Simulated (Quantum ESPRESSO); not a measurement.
Crystal: SrNbO3.

```
Nb Sr O
1.0
     4.06969    0.00000    0.00000
     0.00000    4.06969    0.00000
     0.00000    0.00000    4.06969
Nb Sr O
1 1 3
Cartesian
  0.0000 0.0000 0.0000
  2.0348 2.0348 2.0348
  2.0348 0.0000 0.0000
  0.0000 0.0000 2.0348
  0.0000 2.0348 0.0000
```

The cell comes from a database or a generator and needn't be the stable form of this composition.

Base run:

- Program: Quantum ESPRESSO 7.5
- Functional: LDA
- Potentials or basis: GBRV 1.5 LDA
- Cutoff: 612 eV
- Density cutoff: 4898 eV
- k mesh: 7 × 7 × 7
- Occupations: fermi-dirac, width 0.05 eV
- Spin: no spin polarisation

Its results: band gap on the k mesh none (metal or under the smearing width); pressure -11.1 GPa.

Q: The run is repeated on the same cell with these changes: functional from LDA to PBEsol; potentials or basis from GBRV 1.5 LDA to GBRV 1.5 PBEsol. What comes out?

A: Band gap on the k mesh none (metal or under the smearing width); pressure -6.8 GPa.

Caveats: an odd number of electrons without spin polarisation forces a metal; a magnetic or distorted state may lie lower.

Wall times with 5 atoms in the input: LDA band structure, 59 s; PBEsol band structure, 64 s. They ran on 2 MPI ranks of Arm Neoverse V2. Each time covers all that its run computed. The hosts were shared, so the times are rough.
